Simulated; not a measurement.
Li3AlH6: do the settings matter for the field gradients?

This input was run with an electronic-structure code:

```yaml
crystal:
  lattice:
    - [4.035585, 2.3299460861, 3.171]
    - [-4.035585, 2.3299460861, 3.171]
    - [0.0, -4.6598921722, 3.171]
  atoms:
    - { symbol: Li, position: [0.2487376187, 0.5605225412, 0.0675827353] }
    - { symbol: Li, position: [0.0675827353, 0.2487376187, 0.5605225412] }
    - { symbol: Li, position: [0.5605225412, 0.0675827353, 0.2487376187] }
    - { symbol: Li, position: [0.7512623813, 0.4394774588, 0.9324172647] }
    - { symbol: Li, position: [0.9324172647, 0.7512623813, 0.4394774588] }
    - { symbol: Li, position: [0.4394774588, 0.9324172647, 0.7512623813] }
    - { symbol: Al, position: [0.5, 0.5, 0.5] }
    - { symbol: Al, position: [0.0, 0.0, 0.0] }
    - { symbol: H, position: [0.9327351993, 0.0712444943, 0.2951314006] }
    - { symbol: H, position: [0.2951314006, 0.9327351993, 0.0712444943] }
    - { symbol: H, position: [0.0712444943, 0.2951314006, 0.9327351993] }
    - { symbol: H, position: [0.0672648007, 0.9287555057, 0.7048685994] }
    - { symbol: H, position: [0.7048685994, 0.0672648007, 0.9287555057] }
    - { symbol: H, position: [0.9287555057, 0.7048685994, 0.0672648007] }
    - { symbol: H, position: [0.5482835033, 0.4113213709, 0.2052993895] }
    - { symbol: H, position: [0.2052993895, 0.5482835033, 0.4113213709] }
    - { symbol: H, position: [0.4113213709, 0.2052993895, 0.5482835033] }
    - { symbol: H, position: [0.4517164967, 0.5886786291, 0.7947006105] }
    - { symbol: H, position: [0.7947006105, 0.4517164967, 0.5886786291] }
    - { symbol: H, position: [0.5886786291, 0.7947006105, 0.4517164967] }
kpoints:
  mp_grid: { grid: [5, 5, 5] }
scf:
  occupations: { method: fermi_dirac, width: 0.02 }
  mixing: { algorithm: anderson, beta: 0.3, ndim: 8 }
hamiltonian:
  xc: r2scan
  pseudopotentials: { kind: paw }
output:
  forces: true
  stress: true
  populations: true
  efg:
    quadrupole_moments_barn: { Li: -0.0401, Al: 0.1466, H: 0.00285783 }
    contact_densities: true
total_charge: -1
```

```sh
dft run input.yaml --threads 1 --pin off --max-ram 3072MiB --backend cpu --events-out ev --progress --plain --runs-dir out
```

It converged. Of its output the block on the nuclei alone is shown, without the SCF iterations, energies, forces and stress (one atom of each set):

```
--- PAW observables at the nuclei: V_zz in 10²¹ V/m², potentials from the cell's mean, atoms counted from 1 ---
  atom   1  Li V_zz =    -0.042788   η = 0.4261   by run symmetry: allowed   C_q = +0.0415 MHz
            electrostatic potential = -163.579035 V   contact ρ = 94.054294 e/Å³
  atom   7  Al V_zz =    -0.200510   η = 0.0000   by run symmetry: allowed   C_q = -0.7108 MHz
            electrostatic potential = -1222.104415 V   contact ρ = 10064.680297 e/Å³
  atom   8  Al V_zz =    +0.534361   η = 0.0000   by run symmetry: allowed   C_q = +1.8942 MHz
            electrostatic potential = -1221.759192 V   contact ρ = 10063.378514 e/Å³
  atom   9  H  V_zz =    +0.594375   η = 0.0879   by run symmetry: allowed   C_q = +0.0411 MHz
            electrostatic potential = -37.846696 V   contact ρ = 2.968306 e/Å³
  atom  15  H  V_zz =    +0.572890   η = 0.2571   by run symmetry: allowed   C_q = +0.0396 MHz
            electrostatic potential = -37.842057 V   contact ρ = 2.969689 e/Å³
```

Q: Can these gradients be trusted, and how do they compare with a run on standard settings?

A: Only as results of these settings. Against the standard input the change is `total_charge`: not typed → -1; `scf.mixing.algorithm`: not typed → anderson; `scf.mixing.beta`: not typed → 0.3; `scf.mixing.ndim`: not typed → 8; `hamiltonian.xc`: pbe → r2scan. A site carries the number of its first atom; V_zz in 10²¹ V/m².

| site | atom | V_zz standard | η standard | V_zz here | η here |
| --- | --- | --- | --- | --- | --- |
| Li | 1 | -0.048 | 0.57 | -0.043 | 0.43 |
| Al7 | 7 | -0.42 | 0.00 | -0.20 | 0.00 |
| Al8 | 8 | 0.64 | 0.00 | 0.53 | 0.00 |
| H9 | 9 | 0.59 | 0.11 | 0.59 | 0.09 |
| H15 | 15 | 0.59 | 0.24 | 0.57 | 0.26 |

The largest change of V_zz is on Al7, from -0.42 to -0.20. The cutoff that the program takes moves with it, from 420 to 500 eV. The changed cell holds a charge of -1 on a uniform background, so it isn't the neutral crystal. It has an odd number of electrons and no spin polarisation, so the extra carrier is shared by both spins and spread out, where a real one carries spin and can localise. The gap no longer holds the Fermi energy in the changed run, so its gradients also hang on the k-mesh and the smearing.

Time and hardware: of two timed runs behind this (inputs of 20 atoms), the shorter took 20 s of wall time and the longer 24 s, on one thread of Intel Xeon Platinum 8375C (Ice Lake). The hosts were shared with other jobs. The program was a development build.
